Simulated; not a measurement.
# BaZn2Si2O7: a single-point run

The task is a single point on BaZn2Si2O7 that gives the gradients at the nuclei.

Method: DFT, PBE, plane-wave PAW, default files, scalar-relativistic.

## (1) The system as given

Symmetry: Cmcm, No. 63, orthorhombic system. The conventional cell has a = 13.085 Å, b = 7.998 Å, c = 6.712 Å, α = 90.00°, β = 90.00°, γ = 90.00°. Around Ba (site symmetry m2m) lie 5 O at 2.70 to 2.79 Å. Zn (site symmetry 2) is surrounded by 4 O at 1.97 to 2.02 Å. Si (site symmetry m) has 4 O at 1.62 to 1.70 Å as nearest neighbours. Around O (site symmetry m) lie 1 Si at 1.66 Å and 2 Zn at 2.02 Å. O (site symmetry 1) is surrounded by 1 Si at 1.62 Å and 1 Zn at 1.97 Å. O (site symmetry m2m) has 2 Si at 1.70 Å as nearest neighbours.

Coordinates:

```
Ba Zn Si O
1.0
     6.54236   -3.99921    0.00000
     6.54236    3.99921    0.00000
     0.00000    0.00000    6.71167
Ba Zn Si O
2 4 4 14
Cartesian
  6.5424 -2.1689 1.6779
  6.5424 2.1689 5.0338
  3.6083 0.0000 3.3558
  9.4764 0.0000 3.3558
  3.6083 0.0000 0.0000
  9.4764 0.0000 0.0000
  4.9893 -2.3556 5.0338
  8.0954 -2.3556 5.0338
  4.9893 2.3556 1.6779
  8.0954 2.3556 1.6779
  10.5567 -0.2942 1.6779
  8.2546 1.5154 3.0569
  10.5567 0.2942 5.0338
  8.2546 1.5154 0.2990
  2.5281 0.2942 5.0338
  6.5424 -3.0434 5.0338
  4.8301 -1.5154 3.6548
  4.8301 1.5154 3.0569
  4.8301 -1.5154 6.4127
  8.2546 -1.5154 6.4127
  6.5424 3.0434 1.6779
  4.8301 1.5154 0.2990
  8.2546 -1.5154 3.6548
  2.5281 -0.2942 1.6779
```

## (2) The calculation

input.yaml

```yaml
crystal:
  lattice:
    - [6.542363, -3.999207, 0.0]
    - [6.542363, 3.999207, 0.0]
    - [0.0, 0.0, 6.711671]
  atoms:
    - { symbol: Ba, position: [0.771165, 0.228835, 0.25] }
    - { symbol: Ba, position: [0.228835, 0.771165, 0.75] }
    - { symbol: Zn, position: [0.275768, 0.275768, 0.5] }
    - { symbol: Zn, position: [0.724232, 0.724232, 0.5] }
    - { symbol: Zn, position: [0.275768, 0.275768, 0.0] }
    - { symbol: Zn, position: [0.724232, 0.724232, 0.0] }
    - { symbol: Si, position: [0.67582, 0.086799, 0.75] }
    - { symbol: Si, position: [0.913201, 0.32418, 0.75] }
    - { symbol: Si, position: [0.086799, 0.67582, 0.25] }
    - { symbol: Si, position: [0.32418, 0.913201, 0.25] }
    - { symbol: O, position: [0.843573, 0.770014, 0.25] }
    - { symbol: O, position: [0.441399, 0.820319, 0.455453] }
    - { symbol: O, position: [0.770014, 0.843573, 0.75] }
    - { symbol: O, position: [0.441399, 0.820319, 0.044547] }
    - { symbol: O, position: [0.156427, 0.229986, 0.75] }
    - { symbol: O, position: [0.880501, 0.119499, 0.75] }
    - { symbol: O, position: [0.558601, 0.179681, 0.544547] }
    - { symbol: O, position: [0.179681, 0.558601, 0.455453] }
    - { symbol: O, position: [0.558601, 0.179681, 0.955453] }
    - { symbol: O, position: [0.820319, 0.441399, 0.955453] }
    - { symbol: O, position: [0.119499, 0.880501, 0.25] }
    - { symbol: O, position: [0.179681, 0.558601, 0.044547] }
    - { symbol: O, position: [0.820319, 0.441399, 0.544547] }
    - { symbol: O, position: [0.229986, 0.156427, 0.25] }
kpoints:
  mp_grid: { grid: [1, 1, 1] }
scf:
  occupations: { method: fermi_dirac, width: 0.02 }
  max_iter: 50
hamiltonian:
  xc: pbe
  pseudopotentials: { kind: paw }
output:
  forces: true
  stress: true
  populations: true
  efg:
    quadrupole_moments_barn: { Ba: 0.236, Zn: 0.122, O: -0.02558 }
    contact_densities: true
```

The run is started by

```
> dft run input.yaml --threads 1 --pin off --max-ram 2560MiB --backend cpu --events-out ev --progress --plain --runs-dir out
```

Q: Will this input give a usable result? If not, why, and what should change?

The run converged and reported no error, with warnings (gradients without spin orbit). Convergence says nothing about whether the input makes sense.

Look at the input: kpoints.mp_grid.grid is [1, 1, 1]. Band dispersion is ignored when only one k-point is used.

Run again and compare: set kpoints.mp_grid.grid to [4, 4, 4].

Time and hardware: of two timed runs behind this (inputs of 24 atoms), the shorter took 8.8 s of wall time and the longer 1.8 min, on one thread of Arm Neoverse V1. The hosts were shared, and the program was a development build.
